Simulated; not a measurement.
MgSi: the effect of strain

The system is MgSi.

```
Si Mg
1.0
     5.11718   -1.42350    0.00000
     5.11718    1.42350    0.00000
    -1.58660    0.00000    4.48063
Si Mg
2 2
Direct
  0.34752 0.34752 0.15837
  0.65248 0.65248 0.84163
  0.10579 0.10579 0.31405
  0.89421 0.89421 0.68595
```

The cell comes from a database or a generator and needn't be the stable form of this composition.

Alike in all runs:

* Program: an electronic-structure code
* Task: relaxation of the atoms
* Functional: PBEsol
* Potentials or basis: built-in PAW
* Cutoff: 420 eV (not typed: the program's choice for these potentials)
* k mesh: 8 × 8 × 5
* Occupations: fermi-dirac, width 0.05 eV
* Spin: no spin polarisation
* Kind of strain: biaxial

Each run relaxes the cell or the atoms first.

```csv
strain,pressure (GPa)
-0.04,4.6
-0.02,1.4
-0.01,0.0
0,-1.3
0.01,-2.4
0.02,?
0.04,-5.2
```

Task: What does the run with strain 0.02 give?

Result: Pressure -3.4 GPa.

Worked out: A parabola through the other rows of the pressure, of slope -97.8 GPa per unit of strain there, gives -3.5 GPa, against the run's -3.4.

Caveats: the PAW data sets come from PBE, with cores solved anew for the run's functional, which leaves a small shift of forces and pressure; the thresholds are loose for stress.

Time and hardware: 7 timed runs behind this (PBEsol relaxation; inputs of 4 atoms) took 2.9 to 3.3 s of wall time each (median 3 s), on 2 threads of AMD EPYC 9R45 (Zen 5). Launch command: `dft run input.yaml --threads 2 --pin off --max-ram 5632MiB --backend cpu --events-out ev --progress --plain --runs-dir out`. The hosts were shared, so the times are rough. The program was a development build.
